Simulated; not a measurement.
CaGeO3: field gradients at two levels of theory

Cell: a COD entry whose atoms were relaxed with PBE, the cell held.

```cif
data_CaGeO3
_symmetry_space_group_name_H-M 'Pnma'
_symmetry_Int_Tables_number 62
_cell_length_a 5.2688
_cell_length_b 7.4452
_cell_length_c 5.2607
_cell_angle_alpha 90.000
_cell_angle_beta 90.000
_cell_angle_gamma 90.000
loop_
_atom_site_label
_atom_site_type_symbol
_atom_site_symmetry_multiplicity
_atom_site_Wyckoff_symbol
_atom_site_fract_x
_atom_site_fract_y
_atom_site_fract_z
Ca Ca 4 c 0.0392 0.2500 0.9922
Ge Ge 4 b 0.5000 0.0000 0.0000
O9 O 4 c 0.4864 0.2500 0.0742
O13 O 8 d 0.2892 0.0385 0.7097
```

One atom of each set is listed.

First run. Level of theory: DFT, PBE, plane waves and PAW, scalar-relativistic, 420 eV cutoff, Γ-centred 4×3×4 k-points, Fermi–Dirac smearing 0.02 eV.

```tsv
site	V_zz (10²¹ V/m²)	η
Ca	-2.46	0.66
Ge	0.50	0.52
O9	11.55	0.10
O13	11.43	0.04
```

Second run. The same atoms and settings, except that the functional is r2SCAN and the cutoff is 500 eV.

Q: What does the second run give?

A: 

```csv
site,V_zz,η,change of V_zz
Ca,-2.52,0.68,-0.06
Ge,0.51,0.53,+0.01
O9,11.77,0.09,+0.22
O13,11.65,0.03,+0.22
```

The largest change of V_zz is on O13, from 11.43 to 11.65. In per cent, |V_zz| changes by +2 on Ca, +2 on O (all sites that start above 0.5).

For the first run: At this cell the PBE pressure is 8 GPa, so with PBE the cell would grow if it were relaxed.

Timing: of two timed runs behind this (inputs of 20 atoms), the shorter needed 61 s of wall time and the longer 91 s, on one thread of Arm Neoverse V2. Launch command: `dft run input.yaml --threads 1 --pin off --max-ram 3072MiB --backend cpu --events-out ev --progress --plain --runs-dir out`. The hosts were shared with other jobs. The program was a development build.
